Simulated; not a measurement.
**Li3Sb: equation of state with r2SCAN**

The system is Li3Sb.

```xyz
4
Lattice="0.0000 3.2725 3.2725 3.2725 0.0000 3.2725 3.2725 3.2725 0.0000" Properties=species:S:1:pos:R:3 pbc="T T T"
Sb    0.0000    0.0000    0.0000
Li    1.6362    1.6362    1.6362
Li    4.9087    4.9087    4.9087
Li    3.2725    3.2725    3.2725
```

The cell comes from a database or a generator and needn't be the stable form of this composition.

```json
{"Program": "unnamed code", "Task": "equation of state", "Functional": "r2SCAN", "Potentials or basis": "built-in PAW", "Cutoff": "500 eV", "Density cutoff": "2000 eV", "k mesh": "7 × 7 × 7", "Occupations": "fermi-dirac, width 0.05 eV", "Spin": "no spin polarisation"}
```

```json
{
  "Equilibrium volume": "17.52 Å³/atom",
  "Bulk modulus": "34 GPa",
  "Pressure derivative of the bulk modulus": "3.8"
}
```

Energy against volume, from the lowest point:
| volume (Å³/atom) | energy (meV/atom) |
| --- | --- |
| 16.471 | 7.27 |
| 16.822 | 3.11 |
| 17.172 | 0.74 |
| 17.522 | 0.00 |
| 17.873 | 0.73 |
| 18.223 | 2.79 |
| 18.574 | 6.07 |

All runs of the series together: 26 s on 2 threads of Arm Neoverse V1, with other jobs on the host.

Caveat: the PAW data sets were made with another functional, which shifts forces and pressure a little. Spin-orbit coupling is left out, which matters for the levels of Sb.
